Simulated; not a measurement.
## NaI: the effect of functional

Crystal: NaI.

```xyz
2
Lattice="0.0000 3.2364 3.2364 3.2364 0.0000 3.2364 3.2364 3.2364 0.0000" Properties=species:S:1:pos:R:3 pbc="T T T"
I     3.2364    3.2364    3.2364
Na    0.0000    0.0000    0.0000
```

Alike in all runs:

* Program: an electronic-structure code
* Task: band structure
* Potentials or basis: all-electron LAPW, scalar-relativistic
* Cutoff: 133 eV (chosen from the basis error)
* Basis error allowed: 0.001 eV/atom
* k mesh: 7 × 7 × 7
* Occupations: fermi-dirac, width 0.05 eV
* Spin: no spin polarisation

| functional | gap on the mesh (eV) | pressure (GPa) |
| --- | --- | --- |
| PBE | ? | ? |
| LDA | 3.33 | -1.6 |
| PBEsol | 3.51 | -0.5 |
| r2SCAN | 4.43 | -0.1 |

Q: What does the run with functional PBE give?

A: gap on the mesh 3.64 eV; pressure 0.4 GPa.

Caveats: spin-orbit coupling is left out, which moves the levels of the heavy elements.

Cost: 4 timed runs behind this (inputs of 2 atoms) needed 6.4 to 8.4 s of wall time each, on one thread of Arm Neoverse V1. For example: LDA band structure, 6.4 s; r2SCAN band structure, 8.4 s. This isn't a like-for-like benchmark. The hosts were shared with other jobs. The program was a development build.
